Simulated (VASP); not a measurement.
Nb2SnC:

```xyz
8
Lattice="3.2832 0.0000 0.0000 -1.6416 2.8433 0.0000 0.0000 0.0000 13.7686" Properties=species:S:1:pos:R:3 pbc="T T T"
Nb    0.0000    1.8956    1.1471
Nb    0.0000    1.8956    5.7372
Nb    1.6416    0.9478    8.0314
Nb    1.6416    0.9478   12.6215
Sn    0.0000    1.8956   10.3265
Sn    1.6416    0.9478    3.4422
C     0.0000    0.0000    0.0000
C     0.0000    0.0000    6.8843
```

The cell comes from a database or a generator and needn't be the stable form of this composition.

| Property | Result |
| --- | --- |
| Program | VASP 6.6.1 |
| Task | relaxation of cell and atoms |
| Functional | PBEsol |
| Potentials or basis | VASP PAW PBE potentials, release 64 (Nb_sv, Sn_d, C) |
| Cutoff | 600 eV |
| k mesh | 15 × 15 × 3 |
| Occupations | methfessel-paxton, width 0.1 eV |
| Spin | no spin polarisation |

At the start: pressure -6.8 GPa; volume 16.07 Å³/atom.

Task: How do energy, volume and symmetry change on relaxing?

Result: Over 9 steps the energy falls by 13.6 meV/atom and the volume is 15.53 Å³/atom (-3.3 %); space group P6_3/mmc (No. 194, to 0.05 Å).

The path:
```tsv
step	energy change (eV)	largest force (eV/Å)	pressure (GPa)	volume (Å³)
1	0.0000	0.5283	-6.77	128.53
2	0.3387	1.3486	17.07	116.30
3	-0.1024	0.0050	-0.10	124.38
4	-0.1025	0.0076	0.05	124.29
5	-0.1024	0.0194	0.19	124.21
6	-0.1071	0.0164	0.18	124.17
7	-0.1087	0.0122	0.18	124.13
8	-0.1085	0.0340	-0.39	124.46
9	-0.1088	0.0018	0.00	124.24
```

Final structure:
```
CELL_PARAMETERS angstrom
3.22824 0.00000 0.00000
-1.61412 2.79574 0.00000
0.00000 0.00000 13.76528
ATOMIC_POSITIONS crystal
Nb 0.33333 0.66667 0.08274
Nb 0.33333 0.66667 0.41726
Nb 0.66667 0.33333 0.58274
Nb 0.66667 0.33333 0.91726
Sn 0.33333 0.66667 0.75000
Sn 0.66667 0.33333 0.25000
C 0.00000 0.00000 0.00000
C 0.00000 0.00000 0.50000
```

Caveat: the PAW data sets were made with another functional, which shifts forces and pressure a little.

The PBEsol cell relaxation behind this (8 atoms in its input) took 22 min (wall time) on 2 MPI ranks of Intel Xeon Platinum 8488C (Sapphire Rapids). The command was `mpirun -np 2 vasp_std > vasp.out`. The host was shared with other jobs.
